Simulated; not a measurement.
# WO₃ — 17O NMR of the central transition

Cell: a Materials Project structure (computed, not necessarily an observed phase).

Space group P2_1/c (No. 14); a = 5.3058, b = 5.2073, c = 7.6932 Å, β = 91.50°.

| site | Wyckoff | site symmetry | x | y | z |
| --- | --- | --- | --- | --- | --- |
| W | 4e | 1 | 0.7458 | 0.2683 | 0.7168 |
| O5 | 4e | 1 | 0.4593 | 0.0346 | 0.2160 |
| O6 | 4e | 1 | 0.2517 | 0.6829 | 0.0061 |
| O8 | 4e | 1 | 0.0332 | 0.0373 | 0.7838 |

One atom of each set is listed.

Method: Kohn–Sham DFT, r2SCAN, plane waves and PAW, scalar-relativistic, 500 eV cutoff, Γ-centred 4×5×3 k-points, Fermi–Dirac smearing 0.02 eV.

17O has I = 5/2 and Q = -25.58 mb (Pyykkö 2018); at 28.2 T its Larmor frequency is ν₀ = 162.8 MHz. Only the quadrupole interaction is simulated: positions count from each site's isotropic chemical shift, and J coupling is left out, as are shift anisotropy and dipolar coupling, which fast spinning averages.

Simulated pattern of one O site (fast magic-angle spinning, Gaussian broadening 0.01 kHz):

offset (kHz), height and a bar:
```
  -0.7603          0 
  -0.7420          0 
  -0.7237          4 #
  -0.7054          5 #
  -0.6870          5 #
  -0.6687          5 ##
  -0.6504          5 ##
  -0.6320          5 ##
  -0.6137          6 ##
  -0.5954          6 ##
  -0.5770          6 ##
  -0.5587          6 ##
  -0.5404          6 ##
  -0.5220          6 ##
  -0.5037          6 ##
  -0.4854          7 ##
  -0.4670         40 ############
  -0.4487         74 ######################
  -0.4304         72 ######################
  -0.4120         51 ###############
  -0.3937         45 #############
  -0.3754         41 ############
  -0.3571         39 ############
  -0.3387         38 ###########
  -0.3204         37 ###########
  -0.3021         37 ###########
  -0.2837         37 ###########
  -0.2654         37 ###########
  -0.2471         38 ###########
  -0.2287         40 ############
  -0.2104         42 ############
  -0.1921         45 #############
  -0.1737         49 ###############
  -0.1554         57 #################
  -0.1371         75 #######################
  -0.1187        100 ##############################
  -0.1004         70 #####################
  -0.0821         16 #####
  -0.0638          0 
  -0.0454          0
```

(1) Which |C_Q| and η does the pattern imply?

Results:

(1) The pattern spans 0.641 kHz before broadening and its centre of gravity is at -0.291 kHz, which fixes P_Q; the places of the horns and steps fix η. That gives P_Q = 2.81 MHz, |C_Q| = 2.81 MHz and η = 0.09, the values that the calculation gives site O5 (2 W at 1.83–1.99 Å, angle 154°). The other sites have |C_Q| = 1.75, 2.55 MHz. The sign of C_Q can't be read from the pattern.

The largest force is 0.4 eV/Å, so the atoms aren't at the calculated equilibrium and relaxing them would move these values. Without spin–orbit coupling the gradients at and beside W can be off by some per cent, at some sites by more.

A run of the calculation behind this (16 atoms in its input) took 46 s on one thread of Intel Xeon Platinum 8488C (Sapphire Rapids). Command: `dft run input.yaml --threads 1 --pin off --max-ram 2560MiB --backend cpu --events-out ev --progress --plain --runs-dir out`. The host was shared, so the time is rough. The program was a development build.
